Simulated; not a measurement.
A plane-wave DFT run (scalar-relativistic PAW potentials unless the input names others): input and command.

```yaml
crystal:
  lattice:
    - [-3.0683767195, 3.0683767195, 2.5198993614]
    - [3.0683767195, -3.0683767195, 2.5198993614]
    - [3.0683767195, 3.0683767195, -2.5198993614]
  atoms:
    - { symbol: Ta, position: [0.7077108339, 0.8815784462, 0.5] }
    - { symbol: Ta, position: [0.7922891661, 0.2922891661, 0.1738676123] }
    - { symbol: Ta, position: [0.3815784462, 0.2077108339, 0.5] }
    - { symbol: Ta, position: [0.1184215538, 0.6184215538, 0.8261323878] }
    - { symbol: Si, position: [0.25, 0.25, 0.0] }
    - { symbol: Si, position: [0.75, 0.75, 0.0] }
basis:
  ecutwfc: 420
kpoints:
  mp_grid: { grid: [12, 12, 12] }
hamiltonian:
  xc: pbesol
scf:
  occupations: { method: gaussian, width: 0.15 }
  mixing: { algorithm: anderson, beta: 1.5, ndim: 1, preconditioner: none }
  max_iter: 80
output:
  forces: true
  eigenvalues: true
  stress: true
```

```bash
dft run input.yaml --threads 2 --pin off --max-ram 5120MiB --backend cpu --events-out ev --progress --plain --runs-dir out
```

Will this input run?

The program refuses it, because of mixing far too strong (scf.mixing: not typed → {"algorithm": "anderson", "beta": 1.5, "ndim": 1, "preconditioner": "none"}). Without that key it is accepted.

Abridged log:
```
Error: invalid value for `scf.mixing.beta`: must be finite and in (0, 1]; got 1.5
```